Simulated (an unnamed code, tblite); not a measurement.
## A script for CaWO₄ (GFN2-xTB)

These are simulated results from tblite 0.8.0, not measurements. The cell began as a measured structure and was relaxed with r2SCAN in plane waves (unnamed code). All runs are without spin polarisation.

The symmetry is I4_1/a (No. 88, tetragonal); a = 5.243 Å, c = 11.340 Å in the conventional setting, 12.99 Å³ an atom. Around Ca lie 8 O at 2.44–2.47 Å; around W lie 4 O at 1.79 Å; around O lie 1 W at 1.79 Å and 2 Ca at 2.44–2.47 Å.

tblite solves periodic systems at the zone centre alone, so the script builds a cluster of 2×2×1 conventional cells (96 atoms), which folds in a coarse mesh of k points.

The script, run.py:

```python
import json
from ase import Atoms
from ase.build import make_supercell
from ase.units import Bohr, GPa, Hartree
from tblite.interface import Calculator

atoms = Atoms(['Ca', 'Ca', 'W', 'W', 'O', 'O', 'O', 'O', 'O', 'O', 'O', 'O'],
              cell=[[-2.62146159, 2.62146159, 5.67014129], [2.62146159, -2.62146159, 5.67014129], [2.62146159, 2.62146159, -5.67014129]],
              scaled_positions=[[0.75, 0.25, 0.5], [0.0, 0.0, 0.0], [0.25, 0.75, 0.5], [0.5, 0.5, 0.0], [0.094742126, 0.989514314, 0.412202518], [0.739514314, 0.827311796, 0.394772188], [0.577311796, 0.682539608, 0.587797482], [0.432539608, 0.344742126, 0.605227812], [0.655257874, 0.260485686, 0.087797482], [0.010485686, 0.422688204, 0.105227812], [0.172688204, 0.567460392, 0.912202518], [0.317460392, 0.905257874, 0.894772188]],
              pbc=True)
cluster = make_supercell(atoms, [[0, 2, 2], [2, 0, 2], [1, 1, 0]])
calc = Calculator('GFN2-xTB', cluster.numbers, cluster.positions / Bohr, lattice=cluster.cell[:] / Bohr, periodic=cluster.pbc)
calc.set('temperature', 0.02 / Hartree)
calc.set('max-iter', 150)
res = calc.singlepoint()
levels = res.get('orbital-energies') * Hartree
nv = round(res.get('orbital-occupations').sum() / 2)
cells = len(cluster) // len(atoms)
out = {'energy_per_cell': res.get('energy') * Hartree / cells, 'homo': levels[nv - 1], 'lumo': levels[nv],
       'stress': (-res.get('virial') * Hartree / cluster.get_volume() / GPa).tolist(), 'charges': res.get('charges')[:len(atoms)].tolist(), 'electrons': 2 * nv / cells}
json.dump(out, open('results.json', 'w'))
for key, value in out.items():
    print(key, value)
```

Command: `python run.py`.

The log:

```
------------------------------------------------------------
  cycle        total energy    energy error   density error
------------------------------------------------------------
      1     -286.1043632863  -2.8685236E+02   6.3784341E-01
      2     -230.3732396257   5.5731124E+01   1.0933944E+00
      3     -269.0246759610  -3.8651436E+01   1.8081427E+00
      4     -238.4861660048   3.0538510E+01   6.1255790E-01
      5     -309.5876788989  -7.1101513E+01   3.2862847E-01
      6     -310.1472886692  -5.5960977E-01   4.4590602E-01
      7     -310.0324055932   1.1488308E-01   2.1885427E-01
      8     -307.7031292885   2.3292763E+00   4.3203847E-01
      9     -308.9355399545  -1.2324107E+00   3.6594193E-01
     10     -309.3074671418  -3.7192719E-01   3.4464075E-01
     11     -309.8655083672  -5.5804123E-01   3.1337050E-01
     12     -310.8946413438  -1.0291330E+00   2.4637207E-01
     13     -312.6131366802  -1.7184953E+00   1.4567681E-01
     14     -312.8380101178  -2.2487344E-01   1.0143413E-01
     15     -312.8722138778  -3.4203760E-02   9.7922575E-02
     16     -312.9081429733  -3.5929096E-02   8.3957054E-02
     17     -312.9321437543  -2.4000781E-02   7.4952114E-02
     18     -312.9958605904  -6.3716836E-02   3.2677176E-02
     19     -313.0123346634  -1.6474073E-02   1.8026468E-02
     20     -313.0160457801  -3.7111168E-03   1.1076806E-02
     21     -313.0178085631  -1.7627829E-03   4.6396761E-03
     22     -313.0179391189  -1.3055586E-04   3.9934751E-03
     23     -313.0179974594  -5.8340502E-05   4.3175849E-03
     24     -313.0181161281  -1.1866872E-04   4.2440936E-03
     25     -313.0182387291  -1.2260094E-04   3.9735508E-03
     26     -313.0184330256  -1.9429651E-04   3.4953534E-03
     27     -313.0184753647  -4.2339085E-05   3.3652656E-03
     28     -313.0184616956   1.3669118E-05   3.4119645E-03
     29     -313.0186371169  -1.7542136E-04   3.0634429E-03
     30     -313.0188029167  -1.6579978E-04   2.3620702E-03
     31     -313.0190179524  -2.1503568E-04   1.7469239E-03
     32     -313.0190485058  -3.0553472E-05   9.9882921E-04
     33     -313.0190662052  -1.7699352E-05   8.1769950E-04
     34     -313.0190774680  -1.1262752E-05   6.1748518E-04
     35     -313.0190819996  -4.5316370E-06   5.6960636E-04
     36     -313.0190762550   5.7445711E-06   6.6316393E-04
     37     -313.0190761147   1.4034271E-07   5.8353934E-04
     38     -313.0190809372  -4.8224750E-06   5.5409032E-04
     39     -313.0190838708  -2.9336051E-06   5.1475867E-04
     40     -313.0190890586  -5.1878478E-06   4.0665219E-04
     41     -313.0190894270  -3.6837099E-07   3.9825961E-04
     42     -313.0190890101   4.1691726E-07   4.1210214E-04
     43     -313.0190891670  -1.5693678E-07   4.0541697E-04
     44     -313.0190920652  -2.8981700E-06   3.4781996E-04
     45     -313.0190938042  -1.7390556E-06   1.3282840E-04
     46     -313.0190939390  -1.3476824E-07   1.0415916E-04
     47     -313.0190940008  -6.1783737E-08   5.8731050E-05
     48     -313.0190940070  -6.2424306E-09   5.7469179E-05
     49     -313.0190939826   2.4422150E-08   6.7464337E-05
     50     -313.0190940132  -3.0583635E-08   5.8349965E-05
     51     -313.0190940140  -7.8892981E-10   5.4159642E-05
     52     -313.0190940108   3.1530476E-09   4.3670750E-05
     53     -313.0190940176  -6.7544192E-09   3.7329559E-05
     54     -313.0190940115   6.0758794E-09   4.1719520E-05
     55     -313.0190939795   3.1962713E-08   5.5643807E-05
     56     -313.0190939781   1.4422312E-09   5.3400451E-05
     57     -313.0190939877  -9.6571853E-09   3.5791292E-05
     58     -313.0190940094  -2.1643359E-08   2.3279364E-05
     59     -313.0190940178  -8.4359044E-09   1.7633759E-05
------------------------------------------------------------

energy_per_cell -1064.710425039584
homo -12.759071055755625
lumo -11.846244251461767
stress [[-21.19980799140717, -1.6793105559262676e-05, 1.8031500866944464e-05], [-1.679310555967795e-05, -21.199701629669324, -2.6415153505577966e-06], [1.8031500867203097e-05, -2.64151535009303e-06, -35.773636595203065]]
charges [0.19507611754266296, 0.19513389212076437, 1.8824080043597968, 1.8824085685794802, -0.5193705813407179, -0.5193719010962063, -0.5193707822509062, -0.5193763413898551, -0.5193702154050948, -0.5193773716215557, -0.5193749624071407, -0.519376452727895]
electrons 64.0
```

The cycle table is in hartree for the whole cluster, and the lines after it are in eV (the energy for one cell). The printed stress is in GPa and positive in compression, and the pressure is its mean diagonal.

GFN2-xTB gives a gap of 0.91 eV. On the same cell, plane-wave PBE (unnamed code, 8×8×8 k points and the special points) gives a gap of 4.20 eV and r2SCAN a gap of 4.60 eV; on shared hosts these took about 42 and 100 core-seconds on the 12-atom cell. Spin-orbit coupling, left out in all these runs, can cut or reorder the gap by tenths of an eV, up to about 1 eV with Pb or Bi. xTB was fitted to molecules, so gaps, charges and pressures of solids can be far off, and the gap also depends on the size of the cluster.

The pressure on this cell is -26.1 GPa (positive in compression).

xTB was fitted mostly to molecules, and a small cluster samples few k points, so gaps, pressures and kinks along a curve can be far from a solid's.

Spin-orbit coupling is left out, which matters wherever the heavy atoms make up the band edges.
